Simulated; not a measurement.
# Ga2AsP: work and stress of cleavage

All numbers below come from an electronic-structure code, DFT r2SCAN, scalar-relativistic, plane waves, PAW. Settings: plane waves to 500 eV, k-mesh 8×8×2 (Γ-centred), Gaussian smearing 0.05 eV. No spin polarisation. Energies are free energies at this smearing, counted from the undisturbed cell; pressure is positive in compression.

The starting cell (as given, not relaxed at this level; it stands at 0.0 GPa, and it needn't be the usual structure):

```
Ga P As
1.0
    -1.96511   -3.40367    0.00000
     1.96511   -3.40367    0.00000
     0.00000    0.00000   19.25179
Ga P As
6 3 3
Direct
  0.00000 0.00000 0.60296
  0.33333 0.33333 0.93629
  0.66667 0.66667 0.26962
  0.00000 0.00000 0.10789
  0.33333 0.33333 0.44122
  0.66667 0.66667 0.77456
  0.00000 0.00000 0.23042
  0.33333 0.33333 0.56375
  0.66667 0.66667 0.89709
  0.00000 0.00000 0.73033
  0.33333 0.33333 0.06367
  0.66667 0.66667 0.39700
```

The cut lies on the cell's a–b face, a (0 0 -1) plane (indices in the standard cell, whose axes needn't be the Cartesian ones shown) of area 13.38 Å², between layers 2.45 Å apart. Vector c is lengthened by d along the normal with the atoms' Cartesian places fixed: one unrelaxed cut a cell. The traction is positive where the two halves pull on each other.

| d (Å) | energy (J/m²) | traction (GPa) |
| --- | --- | --- |
| -0.30 | 0.59 | -48.0 |
| -0.15 | 0.12 | -17.4 |
| 0.00 | 0.00 | 0.1 |
| 0.25 | 0.20 | 13.7 |
| 0.50 | 0.61 | 17.8 |
| 0.75 | 1.06 | 17.8 |
| 1.00 | 1.49 | 16.1 |
| 1.50 | 2.15 | 10.9 |
| 2.00 | 2.58 | 6.1 |
| 3.00 | 2.93 | 1.7 |
| 4.50 | 3.03 | 0.2 |
| 6.00 | 3.05 | 0.1 |

**Question.** What are the work of separation and the cleavage stress, and do they fit the universal binding curve?

**Answer.** The energy levels off near W ≈ 3.05 J/m² (the traction is down to 0.1 GPa), the energy of the two unrelaxed faces, 1.52 J/m² each on average. The largest sampled traction is 17.8 GPa at d = 0.50 Å, and a parabola through it and its two neighbours peaks at σ_max ≈ 18.4 GPa, d ≈ 0.62 Å. The curve E = W[1 − (1 + d/ℓ)exp(−d/ℓ)] peaks in traction at d = ℓ with σ_max = W/(eℓ); with 1 J/m² per Å = 10 GPa this W and σ_max give ℓ = 0.61 Å. A parabola through that curve at the same three d peaks at 0.62 Å, against 0.62 Å here, a fair fit. The cut parts unlike faces (Ga and As); in an ionic crystal that makes them polar, and the energy then depends on the thickness of the slab. The opened faces are metallic here, and spin polarisation, left out, could lower W. Real crystals break at far lower stress, because cracks concentrate it, and on the plane of lowest W, which needn't be this one.

The cut is rigid; relaxing the faces lowers these energies and usually the stresses.

The gap closes along the scan, which can put kinks into the curve.

Cost: 12 runs of about 6.4 core-minutes in all, on AMD EPYC 9R45 (Zen 5) (shared hosts).